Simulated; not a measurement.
# BaZn: what changed settings do

The reference input for the program (plane-wave DFT with PAW):

```yaml
crystal:
  lattice:
    - [4.07851334, 0.0, 0.0]
    - [0.0, 4.07851334, 0.0]
    - [0.0, 0.0, 4.07851334]
  atoms:
    - { symbol: Ba, position: [0.0, 0.0, 0.0] }
    - { symbol: Zn, position: [0.5, 0.5, 0.5] }
basis:
  ecutwfc: 420
kpoints:
  mp_grid: { grid: [4, 4, 4] }
hamiltonian:
  xc: pbe
scf:
  occupations: { method: gaussian, width: 0.1 }
output:
  forces: true
  stress: true
  eigenvalues: true
```

Command:

```bash
dft run input.yaml --threads 1 --pin off --max-ram 1331MiB --backend cpu --events-out ev --progress --plain --runs-dir out
```

The run converges in 8 SCF iterations on 10 irreducible k-points: pressure -0.16 GPa, no gap.

These settings were drawn at random to show what each does; none of the numbers is a converged property of the crystal. Each trial's input is given as a difference from the reference's; energies are extrapolated to zero smearing where there is one, and pressure is positive in compression.

**Question.** Trial 1:

```diff
 basis:
+  ecutrho_ratio: 8
 hamiltonian:
-  xc: pbe
+  xc: lda
 scf:
-  occupations: { method: gaussian, width: 0.1 }
+  occupations: { method: gaussian, width: 0.25 }
```

What does the program give?

**Answer.** The run converges in 6 SCF iterations on 10 irreducible k-points: pressure -2.88 GPa, no gap.

**Question.** Trial 2:

```diff
 kpoints:
-  mp_grid: { grid: [4, 4, 4] }
+  mp_grid: { grid: [1, 1, 1] }
 hamiltonian:
-  xc: pbe
+  xc: blyp
 scf:
-  occupations: { method: gaussian, width: 0.1 }
+  occupations: { method: tetrahedron_uncorrected }
```

How does this run end?

**Answer.** The run converges in 9 SCF iterations on 1 irreducible k-point: pressure 1.52 GPa, no gap. It warns that the tetrahedra were set aside for another filling of the bands.

**Question.** Trial 3:

```diff
 basis:
-  ecutwfc: 420
+  ecutwfc: "22 Ry"
 kpoints:
-  mp_grid: { grid: [4, 4, 4] }
+  mp_grid: { grid: [1, 1, 1] }
 hamiltonian:
-  xc: pbe
+  xc: pbesol
 scf:
-  occupations: { method: gaussian, width: 0.1 }
+  occupations: { method: gaussian, width: 0.068 }
+  algorithm: direct_min
+  max_iter: 79
```

How does this run end?

**Answer.** The run converges in 7 SCF iterations on 1 irreducible k-point: pressure -2.18 GPa, no gap. It warns that the cutoff lies under the recommended one, 420 eV for these potentials.

**Question.** Trial 4:

```diff
 basis:
-  ecutwfc: 420
+  ecutwfc: "38 Ry"
 kpoints:
-  mp_grid: { grid: [4, 4, 4] }
+  mp_grid: { grid: [1, 1, 1], shift: [0.95, 0.22, 0.1] }
 hamiltonian:
+  hubbard:
+    sites: [{ species: Zn, l: d, u_eff: 7.8 }]
+    projectors: ortho-atomic
+magnetization:
+  spin_polarized: true
+  initial_magnetization: 1.0
+  spin_locking: { lock_magnetization: hard }
```

How does this run end?

**Answer.** The run converges in 15 SCF iterations on 1 irreducible k-point: pressure 6.16 GPa, cell moment 1.00 μB. It warns that the SCF threshold is loose for the stress. Under a U the state reached may not be the lowest.

**Question.** Trial 5:

```diff
 basis:
-  ecutwfc: 420
+  precision: f64
 kpoints:
-  mp_grid: { grid: [4, 4, 4] }
+  mp_grid: { kspacing: 0.64 }
 scf:
+  convergence: { dr2_threshold: "1e-2 eV" }
```

What happens?

**Answer.** The run converges in 6 SCF iterations on 4 irreducible k-points: energy 21.2 meV per atom above the reference, pressure -0.33 GPa, no gap. It warns that the SCF threshold is loose for the forces; that the SCF threshold is loose for the stress.

**Question.** Trial 6:

```diff
 basis:
-  ecutwfc: 420
+  ecutwfc: 370
 scf:
+  mixing: { preconditioner: resta }
+  algorithm: fast
+  max_iter: 59
```

How does this run end?

**Answer.** The program refuses the input:

```text
Error: YAML parse error: error: line 18 column 14: unknown variant `fast`, expected one of auto, density_mixing, direct_min
```

Next try, with these keys changed back:

```diff
 scf:
-  algorithm: fast
```

The run converges in 8 SCF iterations on 10 irreducible k-points: energy 0.89 meV per atom above the reference, pressure -0.16 GPa, no gap. It warns that the cutoff lies under the recommended one, 420 eV for these potentials.

**Question.** Trial 7:

```diff
 basis:
-  ecutwfc: 420
+  ecutwfc: "36 Ry"
+  precision: f64
 scf:
+  mixing: { beta: 0.047 }
+  max_iter: 87
```

What happens?

**Answer.** The run converges in 11 SCF iterations on 10 irreducible k-points: energy 0.62 meV per atom below the reference, pressure -0.16 GPa, no gap.

**Question.** Trial 8:

```diff
 kpoints:
-  mp_grid: { grid: [4, 4, 4] }
+  mp_grid: { grid: [4, 1, 1] }
 scf:
-  occupations: { method: gaussian, width: 0.1 }
+  occupations: { method: cold, width: "0.02 Ry" }
```

What happens?

**Answer.** The run converges in 9 SCF iterations on 3 irreducible k-points: energy 78.4 meV per atom below the reference, pressure 6.07 GPa. It warns that the mesh lowers the symmetry.

Wall times with 2 atoms in the input, where recorded: BLYP single point, 2.1 s; PBE single point (5 runs), 2.3 to 7.9 s each; LDA single point, 2.8 s; PBEsol single point, 2.8 s; PBE+U single point, 4.1 s. They ran on one thread (processor not recorded). This isn't a like-for-like benchmark. The program was a development build.
